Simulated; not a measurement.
Crystal: SnAu (Yuanjiangite).

```
Au Sn
1.0
     4.31400    0.00000    0.00000
    -2.15700    3.73603    0.00000
     0.00000    0.00000    5.51200
Au Sn
2 2
Cartesian
  0.0000 0.0000 2.7560
  0.0000 0.0000 0.0000
  2.1570 1.2453 4.1340
  0.0000 2.4907 1.3780
```

Base run:

```yaml
Program: an electronic-structure code
Functional: PBE
Potentials_or_basis: built-in PAW
Cutoff: "420 eV (not typed: the program's choice for these potentials)"
k_mesh: 5 × 5 × 4
Occupations: fermi-dirac, width 0.05 eV
Spin: spin-orbit coupling, no magnetisation
```

Its results: band gap on the k mesh none (metal or under the smearing width); pressure 5.7 GPa.

Q: The run is repeated on the same cell with these changes: functional from PBE to LDA. What comes out?

A: Band gap on the k mesh none (metal or under the smearing width); pressure -1.9 GPa.

LDA binds more tightly than PBE, so the same cell stands under less pressure.

Caveats: the PAW data sets come from PBE, with cores solved anew for the run's functional, which leaves a small shift of forces and pressure (some runs).

Wall times with 4 atoms in the input: PBE band structure with spin-orbit coupling, 86 s; LDA band structure with spin-orbit coupling, 97 s. They ran on 2 threads of Intel Xeon Platinum 8488C (Sapphire Rapids). Each time covers all that its run computed. The hosts were shared, and the program was a development build.
